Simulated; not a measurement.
Ca3MgSi2O8: field gradients at two levels of theory

Cell: a refined structure from the COD, ions relaxed with PBE at fixed cell.

```cif
data_Ca3MgSi2O8
_symmetry_space_group_name_H-M 'C2/c'
_symmetry_Int_Tables_number 15
_cell_length_a 9.3440
_cell_length_b 5.3080
_cell_length_c 13.2900
_cell_angle_alpha 90.000
_cell_angle_beta 92.072
_cell_angle_gamma 90.000
loop_
_atom_site_label
_atom_site_type_symbol
_atom_site_symmetry_multiplicity
_atom_site_Wyckoff_symbol
_atom_site_fract_x
_atom_site_fract_y
_atom_site_fract_z
Ca1 Ca 8 f 0.6751 0.9809 0.5880
Ca5 Ca 4 e 0.5000 0.4208 0.7500
Mg Mg 4 a 0.0000 0.0000 0.0000
Si Si 8 f 0.6512 0.9786 0.8624
O13 O 8 f 0.5742 0.7029 0.8741
O17 O 8 f 0.8043 0.9762 0.9276
O21 O 8 f 0.5535 0.1836 0.9240
O25 O 8 f 0.6676 0.0886 0.7500
```

One atom of each set is listed; the run and its k-mesh use a cell of 28 atoms with edges of 5.37, 5.37, 13.29 Å.

First run. Method: Kohn–Sham DFT, PBE, plane waves and PAW, scalar-relativistic, 420 eV cutoff, Γ-centred 5×5×2 k-points, Fermi–Dirac smearing 0.02 eV.

```json
{"site": "Ca1", "V_zz (10²¹ V/m²)": "-3.99", "η": "0.53"}
{"site": "Ca5", "V_zz (10²¹ V/m²)": "4.31", "η": "0.44"}
{"site": "Mg", "V_zz (10²¹ V/m²)": "0.80", "η": "0.66"}
{"site": "Si", "V_zz (10²¹ V/m²)": "-2.22", "η": "0.73"}
{"site": "O13", "V_zz (10²¹ V/m²)": "4.28", "η": "0.35"}
{"site": "O17", "V_zz (10²¹ V/m²)": "4.06", "η": "0.28"}
{"site": "O21", "V_zz (10²¹ V/m²)": "4.03", "η": "0.12"}
{"site": "O25", "V_zz (10²¹ V/m²)": "4.31", "η": "0.06"}
```

Second run. The same atoms and settings, except that the functional is r2SCAN and the cutoff is 500 eV.

(1) What does the second run give?

Results:

(1) 

| site | V_zz | η | change of V_zz |
| --- | --- | --- | --- |
| Ca1 | -4.12 | 0.52 | -0.13 |
| Ca5 | 4.46 | 0.45 | +0.15 |
| Mg | 0.85 | 0.65 | +0.05 |
| Si | -2.24 | 0.72 | -0.02 |
| O13 | 4.25 | 0.37 | -0.03 |
| O17 | 4.06 | 0.28 | 0.00 |
| O21 | 4.07 | 0.11 | +0.04 |
| O25 | 4.25 | 0.09 | -0.06 |

The largest change of V_zz is on Ca5, from 4.31 to 4.46. In per cent, |V_zz| changes by +3 on Ca, +6 on Mg, +1 on Si, -1 to +1 on O (all sites that start above 0.5).

For the second run: The largest force is 0.4 eV/Å, so the atoms aren't at the calculated equilibrium and relaxing them would move these values.

Cost: of two timed runs behind this (inputs of 28 atoms), the shorter took 2 min of wall time and the longer 3.9 min, on one thread of Arm Neoverse V2. Launch command: `dft run input.yaml --threads 1 --pin off --max-ram 3072MiB --backend cpu --events-out ev --progress --plain --runs-dir out`. The hosts were shared, and the program was a development build.
